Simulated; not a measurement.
# SnS (Cmcm): further runs

One crystal, SnS, is run at these levels: BLYP, r2SCAN, SVWN5; tasks: band structure.

Program: an electronic-structure code. These are calculated values, not measurements. Logs are shortened: lines on timing, memory, paths and dates and some standing lists are left out, and cuts for length are marked.

## Step 1: The structure

The structure is orthorhombic, space group Cmcm (No. 63). Conventional cell: a = 4.148 Å, b = 11.480 Å, c = 4.177 Å, α = 90.00°, β = 90.00°, γ = 90.00°. Sn (site symmetry m2m) is surrounded by 5 S at 2.63 to 2.96 Å. Around S (site symmetry m2m) lie 5 Sn at 2.63 to 2.96 Å.

Measurements of this composition are mostly on another form, of space group No. 62.

## Step 2: Band structure, BLYP

input.yaml reads:

```yaml
crystal:
  lattice:
    - [2.074, -5.74, 0.0]
    - [2.074, 5.74, 0.0]
    - [0.0, 0.0, 4.177]
  atoms:
    - { symbol: Sn, position: [0.12, 0.88, 0.75] }
    - { symbol: Sn, position: [0.88, 0.12, 0.25] }
    - { symbol: S, position: [0.349, 0.651, 0.75] }
    - { symbol: S, position: [0.651, 0.349, 0.25] }
hamiltonian:
  xc: blyp
  pseudopotentials: { kind: paw }
kpoints:
  mp_grid: { grid: [7, 7, 7] }
  band_path:
    path:
      - [[0.0, 0.0, 0.0], [0.2826387658, 0.2826387658, 0.0], [0.0, 0.5, 0.0], [0.0, 0.5, 0.5], [0.2826387658, 0.2826387658, 0.5], [0.0, 0.0, 0.5], [0.0, 0.0, 0.0], [-0.5, 0.5, 0.0], [-0.2826387658, 0.7173612342, 0.0], [-0.2826387658, 0.7173612342, 0.5], [-0.5, 0.5, 0.5], [-0.5, 0.5, 0.0]]
      - [[0.0, 0.0, 0.5], [-0.5, 0.5, 0.5]]
    npoints: 14
scf:
  occupations: { method: fermi_dirac, width: 0.05 }
  n_extra_bands: 10
output:
  forces: true
  stress: true
  eigenvalues: true
  fatbands: false
```

Potentials or basis: built-in PAW.

Command:

```bash
> dft run input.yaml --threads 2 --pin off --max-ram 5120MiB --backend cpu --events-out ev --progress --plain --runs-dir out
```

The program printed:

```text
Warning: RAYON_NUM_THREADS=2 ignored (pool sized by the plan → 2); use --threads N
scf.n_extra_bands = 10 over 20 filled bands (N_el = 40.0): the run solves 30 bands
Engine: dft, aarch64-unknown-linux-gnu
Pseudopotentials: kind: paw
Pseudopotential: Sn, paw, valence charge 14, recommended cutoff 420 eV (normal), Sn.paw
Pseudopotential: S, paw, valence charge 6, recommended cutoff 420 eV (normal), S.paw
Functional definition: BLYP
  parameter beta = 0.0042
  parameter a = 0.04918
  parameter b = 0.132
  parameter c = 0.2533
  parameter d = 0.349
  exchange = b88_x(beta = beta)
  correlation = lyp_c(a = a, b = b, c = c, d = d)
Crystal: 4 atoms, lattice volume = 99.452 Å³
Basis set: ecut = 420 eV, 1941 PW (Γ), exchange–correlation on 90×90×60 points (8 copies of the dense FFT grid, shifted against one another)
Bands: 30, of which v1, the nominal top of the filled ones, is band 20 counted from 1 (19 counted from 0)
Symmetry: 8 space group operations
Space group: Cmcm (ITA 63), of the structure as read, at distance tolerance 4.6e-5 Å
k-points: 64 of 343
Non-local potential: Sn, projectors of the file, l = 0: 2, l = 1: 2, l = 2: 2, l = 3: 2
Non-local potential: S, projectors of the file, l = 0: 2, l = 1: 2, l = 2: 2
PAW form: soft (Blöchl's): semilocal exchange-correlation on the pseudo side does not see the compensation charge
PAW frozen core: Sn, regenerated for the run's functional, and the local potential with it (the file was generated under x = pbe(κ = 0.804, μ = 0.2195149727645171), c = pbe(β = 0.06672455060314922))
PAW frozen core: S, regenerated for the run's functional, and the local potential with it (the file was generated under x = pbe(κ = 0.804, μ = 0.2195149727645171), c = pbe(β = 0.06672455060314922))
PAW one-centre angular grid: Sn, 590 points (default); XC on 64 Gauss nodes
PAW one-centre angular grid: S, 110 points (default); XC on 64 Gauss nodes
Initial density: superposition of atomic densities (neutral atoms: chi_scale 0, normalization atom), corrected by the library's trained network
Initial wavefunctions: pseudopotential atomic-orbital guess
Functional: x = b88, c = lyp
SCF iter   1: F=—  HF=-13896.076674 eV  |F-HF|=—  |Δ(HF+E_count)|=         —  Δρ=8.08e-3  dr2=8.98e-2  ethr=1.77e-3  ⟨swp⟩=7.7  Hψ=10137  notcnv=0  defer=48
preconditioner: auto → Resta (q_TF=auto, 2.344 Å⁻¹)  ε∞=2.6  [insulator: Δε(μ)=1.043 eV  Ē_g=18.675 eV  σ=0.050 eV  W_gap=1.00  n_scr=26 (ndim 8)  ℏωp=23.5 eV  f_vac=0.000  D(μ)=0.00/eV (n_scr^D=0)  ε∞_Penn≈2.6]
SCF iter   2: F=—  HF=-13896.054344 eV  |F-HF|=—  |Δ(HF+E_count)|=   2.23e-2  Δρ=3.81e-3  dr2=2.01e-2  ethr=2.24e-4  ⟨swp⟩=2.0  Hψ=2842  notcnv=0  defer=199
SCF iter   3: F=—  HF=-13896.049717 eV  |F-HF|=—  |Δ(HF+E_count)|=   4.63e-3  Δρ=5.59e-4  dr2=4.71e-4  ethr=5.02e-5  ⟨swp⟩=2.0  Hψ=2772  notcnv=0  defer=199
SCF iter   4: F=—  HF=-13896.049639 eV  |F-HF|=—  |Δ(HF+E_count)|=   7.74e-5  Δρ=2.36e-4  dr2=5.81e-5  ethr=1.18e-6  ⟨swp⟩=2.2  Hψ=2886  notcnv=0  defer=199
SCF iter   5: F=—  HF=-13896.049622 eV  |F-HF|=—  |Δ(HF+E_count)|=   1.78e-5  Δρ=6.77e-5  dr2=3.45e-6  ethr=1.45e-7  ⟨swp⟩=2.0  Hψ=2999  notcnv=0  defer=199
SCF iter   6: F=—  HF=-13896.049619 eV  |F-HF|=—  |Δ(HF+E_count)|=   2.20e-6  Δρ=1.83e-5  dr2=5.10e-7  ethr=8.64e-9  ⟨swp⟩=2.0  Hψ=2649  notcnv=0  defer=199
SCF iter   7: F=-13896.049620 eV  HF=-13896.049620 eV  |F-HF|=1.10e-8  |Δ(HF+E_count)|=   9.43e-8  Δρ=2.88e-6  dr2=6.99e-9  ethr=2.50e-10  ⟨swp⟩=10.8  Hψ=9798  notcnv=0
SCF 1 converged in 7 iterations: F = -13896.049620 eV  dr2 = 6.99e-9
NSCF: frozen V_eff on 170 k-points
SCF converged after 7 iterations
Free energy (F): -13896.049620 eV
Harris-Foulkes:  -13896.049620 eV  (|F-HF|=1.10e-8)
Internal energy: -13896.049618 eV  (E = F + TS)
E sigma→0 (E₀):  -13896.049619 eV
Entropy (-TS):   -0.000001 eV (-0.000 meV/atom)
Fermi energy:    8.616738 eV
--- Per-component energies (eV) ---
  E_band       = -200.458367
  E_kinetic    = 586.118342
  E_local      = -2176.786333  (includes V_loc(G=0)·N_el)
  E_nonlocal   = -8.197427
  E_hartree    = 1231.444645
  E_xc         = -954.281641
  E_vxc        = -360.673904  (∫ρ·V_xc dr)
  E_paw        = -9514.568626  (= ΣΔE_a)
  E_vpaw       = -703.808648  (= ΣTr[D̂ρ^β])
  E_aug_tail   = 0.000002  (compensation charges beyond the density's cutoff)
  E_ewald      = -3059.561584
  E_core_change = -0.216997  (= ΣΔE_core)
  E_smearing   = -0.000001  (= −TS)
  E_closure    = 0.000000  (closes the sum)
  Σ components = -13896.049620   (vs F -13896.049620, Δ=0.00e0)
--- Forces (eV/Å), atoms counted from 1 ---
  atom   1  Sn     0.00000000    -0.37388152     0.00000000
  atom   2  Sn     0.00000000     0.37388152     0.00000000
  atom   3  S      0.00000000    -0.02746573     0.00000000
  atom   4  S      0.00000000     0.02746573     0.00000000
  max |Σ_I F_I| component: 3.47e-18 eV/Å
--- Stress (GPa, compression-positive) ---
        2.127045       0.000000       0.000000
        0.000000       4.017032       0.000000
        0.000000       0.000000       2.239537
  P = ⅓ Tr σ = 2.7945 GPa (27.945 kbar)
--- Band table (eV; the first three rows and the last of 64) ---
  k-point 0: bands = ["-13.1280", "-13.1265", "-13.1073", "-13.1027", "-13.1019", "-13.0812", "-13.0594", "-13.0570", "-13.0516", "-13.0169", "-5.1362", "-3.4909", "2.2922", "2.5977", "3.8385", "4.8448", "5.2683", "6.0843", "6.5426", "7.6573", "12.1008", "12.3611", "12.3811", "12.5839", "13.2880", "13.8646", "13.9384", "14.8093", "15.5438", "17.1897"]
  k-point 1: bands = ["-13.1262", "-13.1233", "-13.1092", "-13.1044", "-13.1026", "-13.0766", "-13.0581", "-13.0580", "-13.0511", "-13.0204", "-5.0292", "-3.5059", "1.9245", "2.5013", "3.7347", "5.1625", "5.4057", "6.1969", "6.7776", "7.5214", "11.5774", "11.5830", "12.3017", "12.6243", "13.0651", "13.1883", "13.9982", "15.4731", "15.9716", "17.6416"]
  k-point 2: bands = ["-13.1225", "-13.1188", "-13.1130", "-13.1098", "-13.0967", "-13.0659", "-13.0621", "-13.0553", "-13.0506", "-13.0291", "-4.7275", "-3.6033", "1.3666", "2.0430", "3.8923", "5.5018", "5.7867", "6.4592", "7.2896", "7.3374", "10.5470", "10.6513", "10.8608", "11.6908", "13.0878", "13.5961", "14.7509", "16.5849", "16.9431", "18.2301"]
  k-point 63: bands = ["-13.1203", "-13.1160", "-13.1137", "-13.1106", "-13.0900", "-13.0828", "-13.0578", "-13.0511", "-13.0399", "-13.0345", "-4.1819", "-3.8909", "0.5238", "0.9951", "6.0784", "6.1488", "6.5005", "6.5958", "7.1119", "7.6451", "9.5423", "10.4542", "10.6043", "11.0459", "11.3258", "12.0749", "16.2449", "16.3227", "16.7940", "17.2051"]
```

bands.tsv:

```text
# k_distance	band_0	band_1	band_2	band_3	band_4	band_5	band_6	band_7	band_8	band_9	band_10	band_11	band_12	band_13	band_14	band_15	band_16	band_17	band_18	band_19	band_20	band_21	band_22	band_23	band_24	band_25	band_26	band_27	band_28	band_29
[... 190 lines left out ...]
7.675454	-21.734700	-21.734700	-21.729174	-21.729174	-21.703284	-21.703284	-21.671271	-21.671271	-21.653277	-21.653277	-12.632663	-12.632663	-7.938793	-7.938793	-2.251442	-2.251442	-2.108114	-2.108114	-1.394253	-1.394253	1.466173	1.466173	2.133992	2.133992	2.911741	2.911741	7.790707	7.790707	8.097040	8.097040
7.714548	-21.734694	-21.734694	-21.729134	-21.729134	-21.703380	-21.703380	-21.671311	-21.671311	-21.653174	-21.653174	-12.631860	-12.631860	-7.945024	-7.945024	-2.252871	-2.252871	-2.070348	-2.070348	-1.414411	-1.414411	1.465086	1.465086	2.141003	2.141003	2.895977	2.895977	7.768853	7.768853	8.077995	8.077995
```

Wall time 10 s (2 threads of Arm Neoverse V2, shared host); peak memory 0.49 GiB.

Results:

```yaml
Free_energy: -13896.0496 eV
Pressure: 2.8 GPa
Largest_force: 0.374 eV/Å
Band_gap_on_the_k_mesh: 0.99 eV, indirect (least direct gap 1.13 eV)
Band_gap_along_the_path: 0.74 eV, indirect (least direct gap 0.77 eV)
```

Forces on the atoms (eV/Å):
```
Sn   0.000 -0.374  0.000
Sn   0.000  0.374  0.000
S    0.000 -0.027  0.000
S    0.000  0.027  0.000
```

Stress tensor (GPa, compression positive):
```
2.13 0.00 0.00
0.00 4.02 0.00
0.00 0.00 2.24
```

Levels at the corners of the path, in eV from the valence-band top:
```
point  band 17  band 18  band 19  band 20  band 21  band 22  band 23  band 24
    Γ    -2.91    -2.09    -1.64    -0.52     3.92     4.18     4.20     4.41
    X    -1.69    -1.68    -1.18    -0.05     1.33     1.41     2.05     2.52
    S    -1.84    -1.66    -0.72    -0.20     1.49     1.61     1.65     2.87
    R    -3.53    -3.53    -1.66    -1.66     2.74     2.74     4.52     4.52
    A    -2.96    -2.96    -1.74    -1.74     2.57     2.57     4.87     4.87
    Z    -1.69    -1.69    -0.36    -0.36     1.39     1.39     2.07     2.07
    Γ    -2.91    -2.09    -1.64    -0.52     3.92     4.18     4.20     4.41
    Y    -2.13    -1.94    -1.61    -0.58     0.74     3.38     4.40     4.61
   X1    -1.69    -1.68    -1.18    -0.05     1.33     1.41     2.05     2.52
   A1    -2.96    -2.96    -1.74    -1.74     2.57     2.57     4.87     4.87
    T    -1.63    -1.63    -0.98    -0.98     1.90     1.90     2.58     2.58
    Y    -2.13    -1.94    -1.61    -0.58     0.74     3.38     4.40     4.61
    Z    -1.69    -1.69    -0.36    -0.36     1.39     1.39     2.07     2.07
    T    -1.63    -1.63    -0.98    -0.98     1.90     1.90     2.58     2.58
```

Caveat: the k mesh misses the band edges, so the gap on the mesh is wider than the one along the path; spin-orbit coupling is left out, which moves the levels of the heavy elements; the cell was measured hot, at 905 K; the PAW data sets come from PBE, with cores solved anew for the run's functional, which leaves a small shift of forces and pressure.

(Continued in part 2 of 2.)
